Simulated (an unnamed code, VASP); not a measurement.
# ZnS: VASP beside the unnamed code

Aim: how closely do two programs agree when they are given the same cell, functional and k mesh? The cell is taken from a series of runs on this material, whose earlier steps may have relaxed, scaled, displaced or heated it; both programs get it as it stands.

Calculated with the unnamed code; plane waves, with VASP 6.6.1 beside it; LDA.

### 1. The structure

Symmetry: I-4m2, No. 119, tetragonal system. Conventional cell: a = 3.820 Å, b = 3.820 Å, c = 5.164 Å, α = 90.00°, β = 90.00°, γ = 90.00°. S has 4 Zn at 2.31 Å nearest. Zn has 4 S at 2.31 Å nearest. Farther neighbours and most contacts between anions are not listed.

Structure file:

```cif
data_structure
_symmetry_space_group_name_H-M 'P 1'
_symmetry_Int_Tables_number 1
_cell_length_a 3.7370
_cell_length_b 3.7370
_cell_length_c 3.8203
_cell_angle_alpha 59.260
_cell_angle_beta 59.260
_cell_angle_gamma 61.479
_cell_volume 37.69
loop_
_atom_site_label
_atom_site_type_symbol
_atom_site_fract_x
_atom_site_fract_y
_atom_site_fract_z
_atom_site_occupancy
S1 S 0.00000 0.00000 0.00000 1
Zn2 Zn 0.75000 0.75000 0.75000 1
```

### 2. VASP: zone-centre phonons, LDA

Second derivatives magnify differences that forces hide, and they need a tight electronic threshold.

Lines of VASP's logs that name or quote its potential files are left out.

Input file INCAR:

```
SYSTEM = ZnS
PREC = Accurate
ENCUT = 500
EDIFF = 1E-08
NELM = 120
ISMEAR = 0
SIGMA = 0.01
LREAL = .FALSE.
ALGO = Normal
GGA = PW92
NBANDS = 15
LORBIT = 11
LWAVE = .FALSE.
LCHARG = .FALSE.
ISIF = 2
IBRION = 8
LEPSILON = .TRUE.
LASPH = .TRUE.
GGA_COMPAT = .FALSE.
EFERMI = MIDGAP
KPAR = 2
```

Input file POSCAR:

```
ZnS
1.0
    0.0000000000      2.7013249293      2.5822471564
    2.7013249293      0.0000000000      2.5822471564
    2.7013249293      2.7013249293      0.0000000000
S Zn
1 1
Direct
    0.0000000000      0.0000000000      0.0000000000
    0.7500000000      0.7500000000      0.7500000000
```

Input file KPOINTS:

```
Automatic mesh
0
Gamma
12 12 12
0 0 0
```

The projector-augmented-wave data sets are S and Zn (LDA family, release 64).

Launch:

```
> mpirun -np 2 vasp_std
```

Numbers of over 12 decimals in the logs are rounded to 6 here.

What it wrote:

```text
[banner, memory and clock lines left out]
running    2 mpi-ranks, on    1 nodes
 distrk:  each k-point on    1 cores,    2 groups
 distr:  one band on    1 cores,    1 groups

 POSCAR found type information on POSCAR S Zn
 POSCAR found :  2 types and       2 ions
|                                                                             |
|               ----> ADVICE to this user running VASP <----                  |
|                                                                             |
|     You enforced a specific xc type in the INCAR file but a different       |
|     [... a line on the potential file left out ...]
|     I HOPE YOU KNOW WHAT YOU ARE DOING!                                     |
|                                                                             |

 LDA part: xc-table for (Slater(with rela. corr.)+PW92), standard interpolation
 POSCAR, INCAR and KPOINTS ok, starting setup
 FFT: planning ... GRIDC
 FFT: planning ... GRID_SOFT
 FFT: planning ... GRID
 WAVECAR not read
 entering main loop
       N       E                     dE             d eps       ncg     rms          rms(c)
DAV:   1     0.807589484746E+02    0.80759E+02   -0.85216E+03  4890   0.141E+03
DAV:   2    -0.334522633158E+01   -0.84104E+02   -0.79023E+02  5457   0.266E+02
DAV:   3    -0.857961630505E+01   -0.52344E+01   -0.52082E+01  6087   0.635E+01
DAV:   4    -0.863383802065E+01   -0.54222E-01   -0.54205E-01  5940   0.682E+00
DAV:   5    -0.863445474509E+01   -0.61672E-03   -0.61671E-03  6199   0.698E-01    0.743E+00
DAV:   6    -0.823297015103E+01    0.40148E+00   -0.80045E-01  7399   0.334E+01    0.571E+00
DAV:   7    -0.820419330534E+01    0.28777E-01   -0.24899E-01  5933   0.525E+00    0.273E+00
DAV:   8    -0.819816199257E+01    0.60313E-02   -0.54766E-03  7413   0.123E+00    0.632E-01
DAV:   9    -0.819761977556E+01    0.54222E-03   -0.11576E-03  5646   0.264E-01    0.818E-02
DAV:  10    -0.819763545075E+01   -0.15675E-04   -0.78979E-05  6122   0.814E-02    0.170E-02
DAV:  11    -0.819763262383E+01    0.28269E-05   -0.83228E-06  7658   0.617E-02    0.377E-03
DAV:  12    -0.819763274209E+01   -0.11826E-06   -0.11173E-06  5891   0.944E-03    0.140E-03
DAV:  13    -0.819763273609E+01    0.60061E-08   -0.33608E-08  6275   0.159E-03
   1 F= -.81976327E+01 E0= -.81976327E+01  d E =0.000000E+00
 Linear response reoptimize wavefunctions to high precision
DAV:   1    -0.819763273708E+01   -0.99249E-09   -0.61215E-09  5877   0.648E-04
DAV:   2    -0.819763273713E+01   -0.54342E-10   -0.27533E-10  3404   0.170E-04
 Linear response G [H, r] |phi>, progress :
  Direction:   1
       N       E                     dE             d eps       ncg     rms
RMM:   1    -0.469207391474E+02   -0.46921E+02    0.16242E+02  8291   0.733E+01
RMM:   2    -0.491365368490E+02   -0.22158E+01   -0.10103E+01  8421   0.263E+01
RMM:   3    -0.493423803325E+02   -0.20584E+00   -0.74686E-01  9177   0.649E+00
RMM:   4    -0.493491814136E+02   -0.68011E-02   -0.27344E-02  9345   0.132E+00
RMM:   5    -0.493494353966E+02   -0.25398E-03   -0.18034E-03  9559   0.311E-01
RMM:   6    -0.493495092343E+02   -0.73838E-04   -0.18717E-04  9603   0.827E-02
RMM:   7    -0.493495098789E+02   -0.64465E-06   -0.11293E-05  9731   0.243E-02
RMM:   8    -0.493495122811E+02   -0.24021E-05   -0.75663E-06  9779   0.818E-03
RMM:   9    -0.493495115579E+02    0.72315E-06   -0.17495E-05  8984   0.282E-03
RMM:  10    -0.493495114934E+02    0.64563E-07   -0.70045E-07  7350   0.124E-03
RMM:  11    -0.493495115532E+02   -0.59817E-07   -0.39262E-06  6418   0.592E-04
RMM:  12    -0.493495116654E+02   -0.11218E-06    0.82570E-06  5604   0.409E-04
RMM:  13    -0.493495116196E+02    0.45763E-07   -0.18963E-05  5034   0.308E-04
RMM:  14    -0.493495118290E+02   -0.20937E-06    0.16784E-06  4668   0.288E-04
RMM:  15    -0.493495116187E+02    0.21031E-06   -0.30614E-05  4276   0.272E-04
RMM:  16    -0.493495115100E+02    0.10863E-06    0.11575E-05  3998   0.271E-04
RMM:  17    -0.493495114811E+02    0.28950E-07   -0.88017E-06  3802   0.271E-04
 Linear response G [H, r] |phi>, progress :
  Direction:   2
       N       E                     dE             d eps       ncg     rms
RMM:   1    -0.445617133924E+02   -0.44562E+02    0.17640E+02  8237   0.740E+01
RMM:   2    -0.469477543323E+02   -0.23860E+01   -0.89661E+00  8366   0.254E+01
RMM:   3    -0.471484268467E+02   -0.20067E+00   -0.65715E-01  9104   0.607E+00
RMM:   4    -0.471536150770E+02   -0.51882E-02   -0.20327E-02  9391   0.127E+00
RMM:   5    -0.471543502776E+02   -0.73520E-03   -0.22606E-03  9553   0.303E-01
RMM:   6    -0.471543940910E+02   -0.43813E-04   -0.13422E-04  9576   0.814E-02
RMM:   7    -0.471543990086E+02   -0.49175E-05   -0.19209E-05  9731   0.236E-02
RMM:   8    -0.471543998742E+02   -0.86568E-06   -0.11173E-07  9769   0.786E-03
RMM:   9    -0.471544004445E+02   -0.57024E-06   -0.16458E-06  8869   0.271E-03
[...]
Direction:   1
       N       E                     dE             d eps       ncg     rms          rms(c)
RMM:   1    -0.565543183299E+00   -0.56554E+00   -0.21886E+00 18638   0.382E+00
RMM:   2    -0.594352500123E+00   -0.28809E-01   -0.13947E-02 25753   0.830E-01    0.144E+00
RMM:   3    -0.557279894012E+00    0.37073E-01   -0.25802E-02 25236   0.871E-01    0.747E-01
[...]
RMM:   6    -0.551683037625E+00   -0.80509E-03   -0.11144E-04 15040   0.647E-02    0.233E-02
RMM:   7    -0.551932306042E+00   -0.24927E-03   -0.10288E-05 15119   0.190E-02    0.159E-03
RMM:   8    -0.551947515672E+00   -0.15210E-04   -0.55927E-07 15722   0.402E-03    0.692E-04
RMM:   9    -0.551947015744E+00    0.49993E-06   -0.13281E-07 15801   0.128E-03    0.373E-04
RMM:  10    -0.551951610065E+00   -0.45943E-05    0.25402E-08 14956   0.390E-04    0.157E-04
RMM:  11    -0.551950139538E+00    0.14705E-05    0.33718E-07 13547   0.182E-04    0.959E-06
 change of polarisation eV/A/(eV/A) component  3 :     0.326     0.034     1.047
 dielectric tensor                  component  3 :     1.567     0.165     6.028
 Linear response DOF=           4
 Linear response progress:
  Degree of freedom:   1/  4
       N       E                     dE             d eps       ncg     rms          rms(c)
RMM:   1    -0.105676474873E+00   -0.10568E+00    0.50928E-02 35949   0.229E+00
RMM:   2    -0.103194123655E+00    0.24824E-02   -0.49919E-03 22749   0.678E-01    0.174E-01
RMM:   3    -0.103579305499E+00   -0.38518E-03   -0.34803E-04 24928   0.151E-01    0.862E-02
RMM:   4    -0.103973695140E+00   -0.39439E-03   -0.57077E-05 25256   0.548E-02    0.167E-02
RMM:   5    -0.103985059555E+00   -0.11364E-04   -0.38691E-06 26411   0.135E-02    0.938E-03
RMM:   6    -0.103969749309E+00    0.15310E-04   -0.29442E-07 25975   0.407E-03    0.466E-03
RMM:   7    -0.103972917107E+00   -0.31678E-05   -0.83295E-08 25670   0.135E-03    0.658E-04
RMM:   8    -0.103973207105E+00   -0.29000E-06   -0.66090E-09 27359   0.306E-04    0.134E-04
RMM:   9    -0.103972652126E+00    0.55498E-06   -0.85885E-09 26990   0.102E-04    0.422E-05
RMM:  10    -0.103972822097E+00   -0.16997E-06   -0.91796E-09 26854   0.421E-05    0.853E-06
RMM:  11    -0.103972838945E+00   -0.16847E-07   -0.11485E-08 26697   0.197E-05    0.600E-06
RMM:  12    -0.103972824734E+00    0.14210E-07   -0.11586E-08 22824   0.880E-06    0.454E-07
RMM:  13    -0.103972827298E+00   -0.25642E-08   -0.21842E-08 15192   0.561E-06    0.158E-07
 first order change of Fermi-energy   0.11753E-03
 force on displaced ion       1 direction 1 :  -6.466   0.000  -0.000
 Born effective charge ion    1 direction 1 :  -1.974   0.000   0.000
 Linear response progress:
  Degree of freedom:   2/  4
       N       E                     dE             d eps       ncg     rms          rms(c)
RMM:   1    -0.105078820446E+00   -0.10508E+00    0.49240E-02 20819   0.226E+00
RMM:   2    -0.102911983305E+00    0.21668E-02   -0.48099E-03 13555   0.662E-01    0.165E-01
RMM:   3    -0.103275921164E+00   -0.36394E-03   -0.32460E-04 14630   0.145E-01    0.832E-02
RMM:   4    -0.103651968776E+00   -0.37605E-03   -0.46584E-05 14789   0.514E-02    0.159E-02
RMM:   5    -0.103668040512E+00   -0.16072E-04   -0.30621E-06 15382   0.123E-02    0.908E-03
RMM:   6    -0.103653340951E+00    0.14700E-04   -0.30239E-07 15039   0.372E-03    0.421E-03
RMM:   7    -0.103655675905E+00   -0.23350E-05   -0.59953E-08 15003   0.124E-03    0.608E-04
RMM:   8    -0.103656291943E+00   -0.61604E-06   -0.33812E-09 15978   0.290E-04    0.109E-04
RMM:   9    -0.103655850841E+00    0.44110E-06    0.46090E-10 15671   0.910E-05    0.359E-05
RMM:  10    -0.103655988346E+00   -0.13751E-06   -0.53164E-10 15606   0.364E-05    0.610E-06
RMM:  11    -0.103656011860E+00   -0.23513E-07    0.28323E-10 15623   0.169E-05    0.547E-06
RMM:  12    -0.103655998256E+00    0.13603E-07    0.10238E-10 12984   0.710E-06    0.347E-07
RMM:  13    -0.103656000621E+00   -0.23653E-08   -0.10592E-09  8270   0.429E-06    0.185E-07
 first order change of Fermi-energy   0.86935E-03
 force on displaced ion       1 direction 3 :   0.000   0.000  -6.217
 Born effective charge ion    1 direction 3 :   0.000   0.000  -1.858
 Linear response progress:
  Degree of freedom:   3/  4
       N       E                     dE             d eps       ncg     rms          rms(c)
RMM:   1    -0.212769859326E+00   -0.21277E+00   -0.21321E-03 20151   0.215E+00
RMM:   2    -0.210700127486E+00    0.20697E-02   -0.30333E-03 22893   0.466E-01    0.122E-01
RMM:   3    -0.210481817072E+00    0.21831E-03   -0.67298E-05 27191   0.680E-02    0.713E-02
RMM:   4    -0.210202571716E+00    0.27925E-03   -0.12220E-05 26791   0.255E-02    0.407E-03
RMM:   5    -0.210199838112E+00    0.27336E-05   -0.28401E-07 28186   0.451E-03    0.134E-03
RMM:   6    -0.210204029988E+00   -0.41919E-05   -0.40709E-08 28042   0.143E-03    0.285E-04
RMM:   7    -0.210204479723E+00   -0.44973E-06   -0.92896E-09 28328   0.365E-04    0.126E-04
RMM:   8    -0.210204522189E+00   -0.42466E-07   -0.45958E-09 27377   0.155E-04    0.321E-05
RMM:   9    -0.210204318581E+00    0.20361E-06   -0.59943E-10 28303   0.524E-05    0.121E-05
RMM:  10    -0.210204286699E+00    0.31883E-07   -0.89361E-10 28825   0.190E-05    0.126E-06
RMM:  11    -0.210204290533E+00   -0.38346E-08   -0.97256E-10 24073   0.847E-06    0.488E-07
 first order change of Fermi-energy  -0.89324E-05
 force on displaced ion       2 direction 1 :  -6.464  -0.000  -0.000
 Born effective charge ion    2 direction 1 :   1.973   0.000   0.000
 Linear response progress:
  Degree of freedom:   4/  4
       N       E                     dE             d eps       ncg     rms          rms(c)
RMM:   1    -0.212342145710E+00   -0.21234E+00    0.35942E-04 11844   0.216E+00
RMM:   2    -0.210445658752E+00    0.18965E-02   -0.28067E-03 13379   0.450E-01    0.116E-01
RMM:   3    -0.210224248922E+00    0.22141E-03   -0.63417E-05 15867   0.657E-02    0.685E-02
RMM:   4    -0.209939753635E+00    0.28450E-03   -0.12358E-05 15547   0.263E-02    0.335E-03
RMM:   5    -0.209939994097E+00   -0.24046E-06   -0.31410E-07 16495   0.455E-03    0.137E-03
RMM:   6    -0.209944774236E+00   -0.47801E-05   -0.42177E-08 16275   0.143E-03    0.285E-04
RMM:   7    -0.209945388178E+00   -0.61394E-06   -0.63795E-09 16609   0.348E-04    0.966E-05
RMM:   8    -0.209945004974E+00    0.38320E-06   -0.25671E-09 16206   0.134E-04    0.229E-05
RMM:   9    -0.209944879340E+00    0.12563E-06    0.11887E-10 16842   0.470E-05    0.663E-06
RMM:  10    -0.209944852250E+00    0.27089E-07    0.47975E-11 16867   0.169E-05    0.129E-06
RMM:  11    -0.209944857165E+00   -0.49148E-08   -0.27879E-11 13910   0.798E-06    0.433E-07
 first order change of Fermi-energy  -0.88858E-04
 force on displaced ion       2 direction 3 :   0.000   0.000  -6.221
 Born effective charge ion    2 direction 3 :   0.000   0.000   1.857
 Born effective charges drift removed
 Linear response finished
```

OUTCAR, selected parts (step 2):

```text
ion  position               nearest neighbor table
   1  0.000  0.000  0.000-   2 2.31   2 2.31   2 2.31   2 2.31
   2  0.750  0.750  0.750-   1 2.31   1 2.31   1 2.31   1 2.31

  LATTYP: Found a body centered tetragonal cell.
 ALAT       =     3.8202503514
 C/A-ratio  =     1.3518732643

 Subroutine GETGRP returns: Found  8 space group operations
 (whereof  8 operations were pure point group operations)

The static configuration has the point symmetry D_2d.

 Found    163 irreducible k-points:

   k-points           NKPTS =    163   k-points in BZ     NKDIM =    163   number of bands    NBANDS=     15

   dimension x,y,z NGX =    28 NGY =   28 NGZ =   28
   dimension x,y,z NGXF=    56 NGYF=   56 NGZF=   56

   ENCUT  =  500.0 eV  36.75 Ry    6.06 a.u.   6.81  6.81  6.97*2*pi/ulx,y,z

   NELECT =      18.0000    total number of electrons

 k-points in reciprocal lattice and weights: Automatic mesh
   0.00000000  0.00000000  0.00000000       0.001
   0.08333333 -0.00000000  0.00000000       0.005
   0.16666667  0.00000000  0.00000000       0.005
   0.25000000  0.00000000  0.00000000       0.005
   0.33333333 -0.00000000  0.00000000       0.005
   0.41666667  0.00000000  0.00000000       0.005
   0.50000000  0.00000000  0.00000000       0.002
   0.08333333  0.08333333  0.00000000       0.001
   0.16666667  0.08333333  0.00000000       0.005
[...]
-0.33333333  0.16666667  0.50000000       0.002
  -0.25000000  0.25000000  0.50000000       0.001

 average (electrostatic) potential at core
       1 -88.8663       2 -37.1577

  Total       -0.4025255     -0.4025255      0.0434372      0.0000000      0.0000000      0.0000000
  in kB      -17.1128567    -17.1128567      1.8466758      0.0000000      0.0000000      0.0000000
  external PRESSURE =     -10.7930125 kB  Pullay stress =       0.0000000 kB

  energy-cutoff  :      500.00
  volume of cell :       37.69
      direct lattice vectors                 reciprocal lattice vectors
     0.000000000  2.701324929  2.582247156    -0.185094357  0.185094357  0.193629800
     2.701324929  0.000000000  2.582247156     0.185094357 -0.185094357  0.193629800
     2.701324929  2.701324929  0.000000000     0.185094357  0.185094357 -0.193629800

 POSITION                                       TOTAL-FORCE (eV/Angst)
 -----------------------------------------------------------------------------------
      0.00000      0.00000      0.00000        -0.000000     -0.000000     -0.000000
      4.05199      4.05199      3.87337         0.000000      0.000000      0.000000
 -----------------------------------------------------------------------------------
    total drift:                                0.000001      0.000001      0.000000

 MACROSCOPIC STATIC DIELECTRIC TENSOR (including local field effects in DFT)
 ------------------------------------------------------
           6.206087    -0.000000     0.000000
          -0.000000     6.206087    -0.000000
           0.000000    -0.000000     6.028047
 ------------------------------------------------------

 PIEZOELECTRIC TENSOR (including local field effects)  for field in x, y, z        (C/m^2)
          XX          YY          ZZ          XY          YZ          ZX
  --------------------------------------------------------------------------------
  x     0.00000     0.00000    -0.00000     0.00000    -0.65002     0.00000
  y     0.00000     0.00000    -0.00000     0.00000     0.00000    -0.65002
  z     0.00000     0.00000     0.00000    -0.69904     0.00000     0.00000

 BORN EFFECTIVE CHARGES (including local field effects) (in |e|, cummulative output)
 ---------------------------------------------------------------------------------
 ion    1
    1    -1.97336    -0.00000    -0.00000
    2     0.00000    -1.97336     0.00000
    3     0.00000     0.00000    -1.85760
 ion    2
    1     1.97336     0.00000     0.00000
    2    -0.00000     1.97336     0.00000
    3     0.00000     0.00000     1.85760

 Eigenvectors and eigenvalues of the dynamical matrix
 ----------------------------------------------------

   1 f  =    8.569864 THz    53.846044 2PiTHz  285.859898 cm-1    35.442094 meV
             X         Y         Z           dx          dy          dz
      0.000000  0.000000  0.000000     0.819180    0.000000    0.000000
      4.051987  4.051987  3.873371    -0.573537    0.000000    0.000000

   2 f  =    8.569864 THz    53.846044 2PiTHz  285.859898 cm-1    35.442094 meV
             X         Y         Z           dx          dy          dz
      0.000000  0.000000  0.000000     0.000000   -0.819180    0.000000
      4.051987  4.051987  3.873371    -0.000000    0.573537    0.000000

   3 f  =    8.404806 THz    52.808954 2PiTHz  280.354153 cm-1    34.759469 meV
             X         Y         Z           dx          dy          dz
      0.000000  0.000000  0.000000     0.000000    0.000000    0.819046
      4.051987  4.051987  3.873371     0.000000    0.000000   -0.573728

   4 f/i=    0.000781 THz     0.004907 2PiTHz    0.026048 cm-1     0.003230 meV
             X         Y         Z           dx          dy          dz
      0.000000  0.000000  0.000000     0.516329   -0.249699    0.000000
      4.051987  4.051987  3.873371     0.737469   -0.356643    0.000000

   5 f/i=    0.000781 THz     0.004907 2PiTHz    0.026048 cm-1     0.003230 meV
             X         Y         Z           dx          dy          dz
      0.000000  0.000000  0.000000     0.249699    0.516329    0.000000
      4.051987  4.051987  3.873371     0.356643    0.737469    0.000000

   6 f/i=    0.001193 THz     0.007495 2PiTHz    0.039788 cm-1     0.004933 meV
             X         Y         Z           dx          dy          dz
      0.000000  0.000000  0.000000     0.000000    0.000000   -0.573728
      4.051987  4.051987  3.873371     0.000000    0.000000   -0.819046

 MACROSCOPIC STATIC DIELECTRIC TENSOR IONIC CONTRIBUTION
 ------------------------------------------------------
           2.892230     0.000000     0.000000
           0.000000     2.892230     0.000000
           0.000000     0.000000     2.664055
 ------------------------------------------------------

 ELASTIC MODULI CONTR FROM IONIC RELAXATION (kBar)
 Direction    XX          YY          ZZ          XY          YZ          ZX
 --------------------------------------------------------------------------------
 XX           0.0000      0.0000      0.0000      0.0000      0.0000      0.0000
 YY           0.0000      0.0000      0.0000      0.0000      0.0000      0.0000
 ZZ           0.0000      0.0000      0.0000      0.0000      0.0000      0.0000
 XY           0.0000      0.0000      0.0000   -230.5090     -0.0000     -0.0000
 YZ           0.0000      0.0000      0.0000     -0.0000   -250.3934     -0.0000
 ZX           0.0000      0.0000      0.0000     -0.0000     -0.0000   -233.1458
 --------------------------------------------------------------------------------

 PIEZOELECTRIC TENSOR IONIC CONTR  for field in x, y, z        (C/m^2)
          XX          YY          ZZ          XY          YZ          ZX
  --------------------------------------------------------------------------------
  x     0.00000     0.00000     0.00000     0.00000     0.80076     0.00000
  y     0.00000     0.00000     0.00000     0.00000     0.00000     0.77269
  z     0.00000     0.00000     0.00000     0.73737     0.00000     0.00000
```

The dielectric response converges more slowly with the mesh than energies do, so tensor and charges may still move on a finer one.

(Part 1 of 2 ends here.)

[Lines on the potential files, build, host, timing and source positions are cut from VASP's logs without a mark.]

[Logs are printed without paths, hosts, clocks, repeated set-up lines and the standing remarks that a program may print on its own settings, such as how far it seeks lower states.]

[Hosts, paths, dates, database ids (printed as entryN), source tags and the programs' standing remarks are cut or masked in the printed files.]

[VASP runs that did not converge can be left out without a line of their own.]
